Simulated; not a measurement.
Geometry optimisation: input, command and trajectory.

```yaml
crystal:
  lattice:
    - [-1.9071171377, 1.9071171377, 6.4339485009]
    - [1.9071171377, -1.9071171377, 6.4339485009]
    - [1.9071171377, 1.9071171377, -6.4339485009]
  atoms:
    - { symbol: Tl, position: [0.0, 0.0, 0.0] }
    - { symbol: Ni, position: [0.75, 0.25, 0.5] }
    - { symbol: Ni, position: [0.25, 0.75, 0.5] }
    - { symbol: S, position: [0.3445564705, 0.3445564705, 0.0] }
    - { symbol: S, position: [0.6554435295, 0.6554435295, 0.0] }
basis:
  ecutwfc: 420
kpoints:
  mp_grid: { grid: [14, 14, 14] }
hamiltonian:
  xc: pbe
  dispersion: d3bj
scf:
  occupations: { method: gaussian, width: 0.1 }
output:
  forces: true
  stress: true
  eigenvalues: true
relax:
  adjacent_minimum: "off"
  f_tol: 0.01
  max_steps: 30
  cell: { stress_tol: 0.1, fix: [volume] }
```

```bash
dft run input.yaml --threads 1 --pin off --max-ram 2560MiB --backend cpu --events-out ev --progress --plain --runs-dir out
```

All numbers below come from DFT PBE+D3(BJ), scalar-relativistic, plane waves, PAW.

The volume is held at 1.06 times that of the relaxed cell.

Of 4 frames 3 are shown, positions in Å and forces in eV/Å; the SCF threshold varies from step to step. Steps run on the plane waves of an earlier cell, with a Pulay correction in the pressure. The basis is chosen afresh for the last frame, the zero of the energies, and at times for earlier ones too; energy and pressure step there, also at an unchanged geometry.

```xyz
5
Lattice="-1.9071 1.9071 6.4339 1.9071 -1.9071 6.4339 1.9071 1.9071 -6.4339" Properties=species:S:1:pos:R:3:forces:R:3 pbc="T T T" step=1 free_energy_over_end_meV_per_atom=1.90 pressure_GPa=-3.52
Tl    0.0000    0.0000    0.0000    0.0000    0.0000    0.0000
Ni    0.0000    1.9071    3.2170    0.0000    0.0000    0.0000
Ni    1.9071    0.0000    3.2170    0.0000    0.0000    0.0000
S     0.0000    0.0000    4.4337    0.0000    0.0000   -0.2848
S     0.0000    0.0000    8.4342    0.0000    0.0000    0.2848
5
Lattice="-1.9040 1.9040 6.4552 1.9040 -1.9040 6.4552 1.9040 1.9040 -6.4552" Properties=species:S:1:pos:R:3:forces:R:3 pbc="T T T" step=2 free_energy_over_end_meV_per_atom=0.59 pressure_GPa=-2.97
Tl    0.0000    0.0000    0.0000    0.0000    0.0000    0.0000
Ni    0.0000    1.9040    3.2276    0.0000    0.0000    0.0000
Ni    1.9040    0.0000    3.2276    0.0000    0.0000    0.0000
S     0.0000    0.0000    4.4352    0.0000    0.0000   -0.1581
S     0.0000    0.0000    8.4753    0.0000    0.0000    0.1581
5
Lattice="-1.8996 1.8996 6.4853 1.8996 -1.8996 6.4853 1.8996 1.8996 -6.4853" Properties=species:S:1:pos:R:3:forces:R:3 pbc="T T T" step=4 free_energy_over_end_meV_per_atom=0.00 pressure_GPa=-2.20
Tl    0.0000    0.0000    0.0000    0.0000    0.0000    0.0000
Ni    0.0000    1.8996    3.2426    0.0000    0.0000    0.0000
Ni    1.8996    0.0000    3.2426    0.0000    0.0000    0.0000
S     0.0000    0.0000    4.4388    0.0000    0.0000    0.0066
S     0.0000    0.0000    8.5317    0.0000    0.0000   -0.0066
```

Time: 3.8 min on 1 thread of Arm Neoverse V1, on a shared host, peak memory 0.82 GiB.

Spin–orbit coupling is left out, which can shift energies with elements as heavy as these. Spin polarisation was left out, and a magnetic state may lie lower. An atom lies near a switch of its D3 coefficient C6 between reference coordination numbers, so the dispersion energy changes steeply there and can make or shift the minimum.